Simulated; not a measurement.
## TiAu: frozen-core PAW against all-electron methods

```
Ti Au
1.0
     3.27894    0.00000    0.00000
     0.00000    3.27894    0.00000
     0.00000    0.00000    3.27894
Ti Au
1 1
Direct
  0.50000 0.50000 0.50000
  0.00000 0.00000 0.00000
```

Atom numbers follow the list: Ti1, Au2.

Structure from Materials Project entry mp-11259 (possibly hypothetical), not relaxed further.

Methods: DFT, PBEsol, PAW with the program's default frozen-core files, fully relativistic files with spin-orbit coupling; DFT, PBEsol, all-electron LAPW, Dirac equation with spin-orbit coupling.

For PAW: a Γ-centred 10×10×10 k mesh, Fermi–Dirac smearing of 0.03 eV, cutoff 420 eV, spin-polarised from start moments Ti1 1 μB, magnetisation along z, ending with a spin moment of 0.90 μB in the cell; the PAW files were made with PBE, and the program remakes their frozen cores for this functional. LAPW targets a basis error of 0.5 meV/atom. The runs share mesh, smearing and spin set-up. Plane-wave (PAW) pressures include the program's estimate of the Pulay term.

Stress and pressure are positive in compression.

Levels count from the Fermi level.

```tsv
quantity	PAW	LAPW
pressure (GPa)	-7.65	-7.61
moment of the cell (μB)	0.895	0.917
highest filled level at X (eV)	-0.263	-0.249
lowest empty level at X (eV)	0.087	0.086
highest filled level at Γ (eV)	-0.012	-0.021
lowest empty level at Γ (eV)	0.730	0.745
highest filled level at R (eV)	-1.462	-1.459
lowest empty level at R (eV)	1.783	1.772
```

PAW's pressure differs from the LAPW value by -0.04 GPa.

Of two timed runs behind this (inputs of 2 atoms), the shorter took 2.2 min of wall time and the longer 16 min, on one thread (processor not recorded). The program was a development build.
